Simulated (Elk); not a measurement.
**MgSe under changes of volume**

One of the cells (26.693 Å³/atom); the others are scaled copies at fixed shape and fractional positions:

```
Se Mg
1.0
     0.00000    2.98859    2.98859
     2.98859    0.00000    2.98859
     2.98859    2.98859    0.00000
Se Mg
1 1
Direct
  0.75000 0.75000 0.75000
  0.00000 0.00000 0.00000
```

The cell comes from a database or a generator and needn't be the stable form of this composition.

* Program: Elk 11.2.3 (patched build)
* Functional: PBE
* Potentials or basis: APW+lo converged
* rgkmax: 10
* k mesh: 8 × 8 × 8
* Occupations: fermi-dirac, width 0.05 eV
* Spin: no spin polarisation

| volume (Å³/atom) | energy over the lowest point (meV/atom) | gap on the mesh (eV) |
| --- | --- | --- |
| 24.600 | 32.94 | 2.94 |
| 25.123 | 19.03 | 2.84 |
| 25.646 | ? | ? |
| 26.693 | 0.00 | 2.58 |
| 27.216 | 0.07 | 2.49 |
| 27.740 | 2.84 | 2.42 |

Question: What does the run at 25.646 Å³/atom give?

Answer: Energy over the lowest point 9.15 meV/atom; gap on the mesh 2.75 eV.

Worked out: A Birch-Murnaghan fit of order 3 (a polynomial in V^(-2/3)) to the other rows has its minimum at 26.94 Å³/atom with B0 = V·E''(V) = 45 GPa and B' = 4.1. It gives 9.16 meV/atom at 25.646 Å³/atom, against the run's 9.15. A straight line through the other rows of the gap, of slope -4.34 eV per unit of ln V (its deformation potential), gives 2.75 eV, against the run's 2.75.

Energies are extrapolated to zero smearing.

Spin-orbit coupling on Se is left out.

Run times: 6 timed runs behind this (PBE equation of state; inputs of 2 atoms) took 70 to 86 s of wall time each (median 78 s), on 4 threads of Arm Neoverse V2. Launch command: `OMP_NUM_THREADS=4 elk`. The hosts were shared, so the times are rough.
